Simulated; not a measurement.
The system is SbAs.

```
Sb As
1.0
     2.03271    1.17359    3.71659
    -2.03271    1.17359    3.71659
     0.00000   -2.34718    3.71659
Sb As
1 1
Direct
  0.77090 0.77090 0.77090
  0.22910 0.22910 0.22910
```

The cell is a database's computed one.

Base run:

- Program: an electronic-structure code
- Functional: PBE
- Potentials or basis: all-electron LAPW, relativistic spinors
- Cutoff: 251 eV (chosen from the basis error)
- Basis error allowed: 0.001 eV/atom
- k mesh: 6 × 6 × 6
- Occupations: fermi-dirac, width 0.05 eV
- Spin: spin-orbit coupling, no magnetisation

Its results: pressure 1.1 GPa; largest force 0.108 eV/Å.

Q: The run is repeated on the same cell with these changes: functional from PBE to PBEsol. What comes out?

A: Pressure -1.8 GPa; largest force 0.045 eV/Å.

PBEsol binds more tightly than PBE, so the same cell stands under less pressure.

Caveats: the k mesh is thin for a metal, which can move the energy by tens of meV per atom.

Wall time of the runs with 2 atoms in the input: PBEsol band structure with spin-orbit coupling, 97 s; PBE band structure with spin-orbit coupling, 1.7 min. They ran on one thread of Arm Neoverse V2. This isn't a like-for-like benchmark. The hosts were shared with other jobs. The program was a development build.
